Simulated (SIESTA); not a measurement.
## CaHBr under changes of volume

One of the cells (19.625 Å³/atom); the others are scaled copies at fixed shape and fractional positions:

```
Br Ca H
1.0
     3.85800    0.00000    0.00000
     0.00000    3.85800    0.00000
     0.00000    0.00000    7.91100
Br Ca H
2 2 2
Direct
  0.50000 0.00000 0.33000
  0.00000 0.50000 0.67000
  0.50000 0.00000 0.86000
  0.00000 0.50000 0.14000
  0.50000 0.50000 0.00000
  0.00000 0.00000 0.00000
```

| Item | Value |
| --- | --- |
| Program | SIESTA 5.4.2 |
| Functional | PBEsol |
| Potentials or basis | PseudoDojo 0.4 standard (PBEsol files) |
| Basis | DZP (energy shift 0.003 Ry; two zetas on semicore shells; d shell added on Ca) |
| Grid cutoff | 800 Ry |
| Energy shift | 0.003 Ry |
| k mesh | 5 × 5 × 3 |
| Occupations | fermi-dirac, width 0.05 eV |
| Spin | no spin polarisation |

| volume (Å³/atom) | energy over the lowest point (meV/atom) | pressure (GPa) | gap on the mesh (eV) | largest force (eV/Å) |
| --- | --- | --- | --- | --- |
| 18.447 | 3.61 | 1.7 | 4.02 | 1.291 |
| 18.840 | ? | ? | ? | ? |
| 19.232 | 0.00 | -0.2 | 3.99 | 1.184 |
| 19.625 | 1.37 | -0.9 | 3.97 | 1.132 |
| 20.017 | 4.58 | -1.7 | 3.95 | 1.084 |
| 20.410 | 9.44 | -2.3 | 3.92 | 1.039 |
| 20.802 | 15.79 | -2.9 | 3.90 | 0.994 |

Task: What does the run at 18.840 Å³/atom give?

Result: Energy over the lowest point 0.66 meV/atom; pressure 0.7 GPa; gap on the mesh 4.00 eV; largest force 1.237 eV/Å.

Worked out: A Birch-Murnaghan fit of order 3 (a polynomial in V^(-2/3)) to the other rows has its minimum at 19.16 Å³/atom with B0 = V·E''(V) = 41 GPa and B' = 4.1 at fixed shape and positions, which overstates the stiffness. It gives 0.67 meV/atom at 18.840 Å³/atom, against the run's 0.66, and -dE/dV = 0.7 GPa, against 0.7. A straight line through the other rows of the gap, of slope -1.02 eV per unit of ln V, gives 4.01 eV, against the run's 4.00.

Energies are extrapolated to zero smearing.

Caveats: an odd mesh through Γ misses points on the zone boundary, where band edges often lie; the basis of atomic orbitals isn't converged, which shifts pressures, moduli and gaps; forces of over 1 eV/Å show positions far from the minimum, so gaps and moduli don't describe the material at rest (some runs). Spin-orbit coupling on Br is left out.

Time and hardware: 7 timed runs behind this (PBEsol single point; inputs of 6 atoms) took 1.7 to 1.9 min of wall time each (median 1.8 min), on one thread of Arm Neoverse V1. Launch command of the longest: `siesta CaHBr.fdf > CaHBr.out 2>&1`. The hosts were shared with other jobs, which can slow a run.
